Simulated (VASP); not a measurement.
TlF:

```
CELL_PARAMETERS angstrom
-1.90200 1.90200 3.06000
1.90200 -1.90200 3.06000
1.90200 1.90200 -3.06000
ATOMIC_POSITIONS crystal
Tl 0.00000 0.00000 0.00000
F 0.50000 0.50000 0.00000
```

* Program: VASP 6.6.1
* Task: relaxation of cell and atoms
* Functional: PBE
* Dispersion: D3(BJ)
* Potentials or basis: VASP PAW PBE potentials, release 64 (Tl_d, F)
* Cutoff: 600 eV
* k mesh: 10 × 10 × 10
* Occupations: gaussian, width 0.02 eV
* Spin: no spin polarisation

At the start: pressure 1.3 GPa; volume 22.14 Å³/atom.

**Question.** How do energy, volume and symmetry change on relaxing?

**Answer.** Over 14 steps the energy falls by 45.7 meV/atom and the volume is 23.42 Å³/atom (+5.8 %); space group Fm-3m (No. 225, to 0.05 Å).

The path:
```csv
step,energy change (eV),largest force (eV/Å),pressure (GPa),volume (Å³)
1,0.0000,0.0000,1.30,44.28
2,-0.0310,0.0000,1.88,45.42
3,-0.0743,0.0000,-1.77,48.81
4,-0.0816,0.0000,-1.57,47.94
5,-0.0779,0.0000,0.96,46.84
6,-0.0829,0.0000,-1.23,47.64
7,-0.0830,0.0000,-0.87,47.44
8,-0.0878,0.0000,1.02,46.55
9,-0.0879,0.0000,0.77,46.64
10,-0.0907,0.0000,0.45,46.68
11,-0.0912,0.0000,0.34,46.71
12,-0.0912,0.0000,0.34,46.71
13,-0.0911,0.0000,-0.38,46.99
14,-0.0913,0.0000,0.01,46.83
```

Final structure:
```cif
data_structure
_symmetry_space_group_name_H-M 'P 1'
_symmetry_Int_Tables_number 1
_cell_length_a 4.0464
_cell_length_b 4.0464
_cell_length_c 4.0464
_cell_angle_alpha 120.022
_cell_angle_beta 120.022
_cell_angle_gamma 89.962
_cell_volume 46.83
loop_
_atom_site_label
_atom_site_type_symbol
_atom_site_fract_x
_atom_site_fract_y
_atom_site_fract_z
_atom_site_occupancy
Tl1 Tl 0.00000 0.00000 0.00000 1
F1 F 0.50000 0.50000 0.00000 1
```

Run time: the PBE+D3(BJ) cell relaxation behind this (2 atoms in its input) took 9.1 min (wall time) on one MPI rank of Intel Xeon Platinum 8488C (Sapphire Rapids). The command was `mpirun -np 1 vasp_std > vasp.out`. The host was shared with other jobs.
